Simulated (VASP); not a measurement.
Input of a VASP 6.6.1 run:

INCAR

```
SYSTEM = MgF2
ALGO = Normal
EDIFF = 1E-6
ENCUT = 520
GGA = PE
ISIF = 2
ISMEAR = 0
LASPH = .True.
LCHARG = .False.
LREAL = .False.
LWAVE = .False.
NBANDS = 15
NELM = 100
PREC = Accurate
SIGMA = 0.02
```

KPOINTS

```
k-points
0
Gamma
  9 9 4
  0 0 0
```

POSCAR

```
MgF2
1.0
    3.1102481798      0.0000000000      0.0000000000
   -1.5551240899      2.6935539358      0.0000000000
    0.0000000000      0.0000000000      5.4170033151
Mg F
1 2
Direct
    0.0000000000      0.0000000000      0.0000000000
    0.3333333333      0.6666666667      0.1738819824
    0.6666666667      0.3333333333      0.8261180176
```

Potentials or basis: VASP PAW PBE potentials, release 64 (Mg, F).

Launch:

```sh
$ cat potpaw_PBE.64/Mg/POTCAR potpaw_PBE.64/F/POTCAR > POTCAR
$ mpirun -np 1 vasp_std > vasp.out
```

(1) What does it give for the pressure?

(2) Predict the band gap on the k mesh.

(3) Estimate the largest force.

Results:

(1) -0.5 GPa.

(2) 6.91 eV, indirect (least direct gap 7.06 eV).

(3) 0.031 eV/Å.

Caveat: an odd mesh through Γ misses points on the zone boundary, where band edges often lie.

The PBE single point behind this (3 atoms in its input) took 11 s of wall time on one MPI rank of Intel Xeon Platinum 8488C (Sapphire Rapids). The host was shared with other jobs.
